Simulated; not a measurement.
What is wrong with this input? (InSb)

Intended: InSb, PBE, plane waves and PAW. The input:

```yaml
crystal:
  lattice:
    - [2.312547475, -4.002622895, 0.0]
    - [2.312547475, 4.002622895, 0.0]
    - [0.0, 0.0, 7.6162979]
  atoms:
    - { symbol: In, position: [0.33188154, 0.66811846, 0.48814893] }
    - { symbol: In, position: [0.66811846, 0.33188154, 0.98814893] }
    - { symbol: Sb, position: [0.33449833, 0.66550167, 0.86185107] }
    - { symbol: Sb, position: [0.66550167, 0.33449833, 0.36185107] }
basis:
  ecutwfc: 420
kpoints:
  mp_grid: { grid: [10, 10, 6] }
hamiltonian:
  xc: pbe
scf:
  occupations: { method: gaussian, width: 0.1 }
output:
  forces: true
  stress: true
  eigenvalues: true
magnetization:
  spin_orbit: true
```

Command:

```bash
dft run input.yaml --threads 1 --pin off --max-ram 2560MiB --backend cpu --events-out ev --progress --plain --runs-dir out
```

The program printed:

```text
Error: inconsistent input (magnetization.spin_orbit, magnetization.noncollinear): true requires noncollinear: true — spin–orbit coupling acts on 2-spinor wavefunctions; set both flags
```

**Question.** Why did this happen?

**Answer.** The fault is spin-orbit coupling without non-collinear spin. The coupling acts on two-component spinors. The cure is the spin-orbit key removed, as no coupling was intended (to keep it, non-collinear spin must be switched on).

Mended input, as a difference:

```diff
-magnetization:
-  spin_orbit: true
```

Result of the mended run: a pressure of 1.40 GPa, a largest force of 0.013 eV/Å, no gap.

The mended run took 52 s on 1 thread of Intel(R) Xeon(R) Processor @ 2.70GHz, with other jobs on the host, peak memory 0.68 GiB.

This wurtzite form isn't the usual stable structure of the compound.